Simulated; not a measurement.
# ¹⁷O NMR of the central transition in ZrO2

Cell: a COD entry, taken as it stands.

Space group Pca2_1 (No. 29); a = 5.2600, b = 5.0680, c = 5.0770 Å.

```
site  Wyckoff  site symmetry       x       y       z
  Zr       4a              1  0.9700  0.7330  0.7500
  O5       4a              1  0.6390  0.9320  0.8940
  O9       4a              1  0.7710  0.4630  0.0000
```

One atom of each set is listed.

Computed with an electronic-structure code: DFT, PBE, plane waves and PAW (field gradients read without the response of the frozen cores, which leaves them typically 4 to 6 % off), scalar-relativistic, 420 eV cutoff, Γ-centred 4×5×5 k-points, Fermi–Dirac smearing 0.02 eV.

¹⁷O has I = 5/2 and Q = -25.58 mb (Pyykkö 2018); at 7.05 T its Larmor frequency is ν₀ = 40.7 MHz. Only the quadrupole interaction is simulated: positions count from each site's isotropic chemical shift, and J coupling is left out, as are shift anisotropy and dipolar coupling, which fast spinning averages.

**Question.** What does the ¹⁷O spectrum (fast magic-angle spinning) show for each site?

**Answer.** 

| site | first shell | C_Q (MHz) | η | P_Q (MHz) | δ_QIS (ppm) | breadth (kHz) |
| --- | --- | --- | --- | --- | --- | --- |
| O5 | 3 Zr at 2.05–2.15 Å; also 1 Zr at 3.22 Å | 1.50 | 0.60 | 1.59 | -9.14 | 0.861 |
| O9 | 4 Zr at 2.11–2.26 Å | -1.26 | 0.13 | 1.26 | -5.79 | 0.524 |

δ_QIS = −(ν_Q²/30ν₀²)[I(I+1) − 3/4](1 + η²/3) × 10⁶ ppm with ν_Q = 3|C_Q|/[2I(2I−1)]; it falls as 1/B₀² in ppm, and the breadth as 1/B₀ in kHz.

At this cell the PBE pressure is 6 GPa, so with PBE the cell would grow if it were relaxed. Without spin–orbit coupling (the program notes it for Zr) the gradients can shift by some per cent, and by up to a factor of two, as the program warns.

The run behind this (12 atoms in its input) needed 6.8 s on one thread of AMD EPYC 9R45 (Zen 5), with a peak memory of 0.51 GiB. Command: `dft run input.yaml --threads 1 --pin off --max-ram 3072MiB --backend cpu --events-out ev --progress --plain --runs-dir out`. The host was shared with other jobs. The program was a development build.
